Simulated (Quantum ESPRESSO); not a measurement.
NbAgO3:

```
Ag Nb O
1.0
     4.02399    0.00000    0.00000
     0.00000    4.02399    0.00000
     0.00000    0.00000    4.02399
Ag Nb O
1 1 3
Direct
  0.50000 0.50000 0.50000
  0.00000 0.00000 0.00000
  0.00000 0.00000 0.50000
  0.00000 0.50000 0.00000
  0.50000 0.00000 0.00000
```

The cell comes from a database or a generator and needn't be the stable form of this composition.

Base run:

- Program: Quantum ESPRESSO 7.5
- Functional: PBEsol
- Potentials or basis: GBRV 1.5 PBEsol
- Cutoff: 762 eV
- Density cutoff: 6095 eV
- k mesh: 7 × 7 × 7
- Occupations: fermi-dirac, width 0.05 eV
- Spin: no spin polarisation

Its results: band gap on the k mesh 1.41 eV, indirect (least direct gap 1.58 eV); pressure -10.4 GPa.

**Question.** The run is repeated on the same cell with these changes: functional from PBEsol to LDA; potentials or basis from GBRV 1.5 PBEsol to GBRV 1.5 LDA. What comes out?

**Answer.** Band gap on the k mesh 1.39 eV, indirect (least direct gap 1.56 eV); pressure -15.0 GPa.

Caveats: an odd mesh through Γ misses points on the zone boundary, where band edges often lie (some runs); so large a pressure means that the cell lies far from this level's equilibrium, or that cutoff or potentials fall short (some runs).

Wall time of the runs with 5 atoms in the input: PBEsol single point, 26 s; LDA band structure, 44 s. They ran on 2 MPI ranks of Intel Xeon 6975P-C (Granite Rapids). The times give a sense of scale, and aren't a controlled comparison. The hosts were shared with other jobs, which can slow a run.
